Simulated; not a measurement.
**HfCo: the effect of target pressure**

The system is HfCo.

```
Hf Co
1.0
     3.16400    0.00000    0.00000
     0.00000    3.16400    0.00000
     0.00000    0.00000    3.16400
Hf Co
1 1
Direct
  0.50000 0.50000 0.50000
  0.00000 0.00000 0.00000
```

Alike in all runs:

* Program: an electronic-structure code
* Task: relaxation of cell and atoms
* Functional: r2SCAN
* Potentials or basis: built-in PAW
* Cutoff: 500 eV (not typed: the program's choice for these potentials)
* k mesh: 8 × 8 × 8
* Occupations: fermi-dirac, width 0.05 eV
* Spin: collinear spin, ferromagnetic start
* Starting moments: [0.0, 2.0] μB

Each run relaxes the cell or the atoms first.

Question: One run gave: relaxed volume 15.90 Å³/atom. Which target pressure did it use?
A. 0 GPa
B. 10 GPa
C. 5 GPa
D. 20 GPa
E. 2 GPa

Answer: A.

```tsv
target pressure	relaxed volume (Å³/atom)
0 GPa	15.90
2 GPa	15.71
5 GPa	15.43
10 GPa	15.02
20 GPa	14.32
30 GPa	13.75
```

Caveats: the magnetic or orbital state may not be the lowest; the plane-wave basis is chosen anew once the cell has moved, so the energies of steps on either side of that aren't comparable; the PAW data sets come from PBE, with cores solved anew for the run's functional, which leaves a small shift of forces and pressure.

Timing: 6 timed runs behind this (r2SCAN cell relaxation; inputs of 2 atoms) took 26 to 46 s of wall time each (median 41 s), on 2 threads of Arm Neoverse V1. Launch command: `dft run input.yaml --threads 2 --pin off --max-ram 5632MiB --backend cpu --events-out ev --progress --plain --runs-dir out`. The hosts were shared, so the times are rough. The program was a development build.
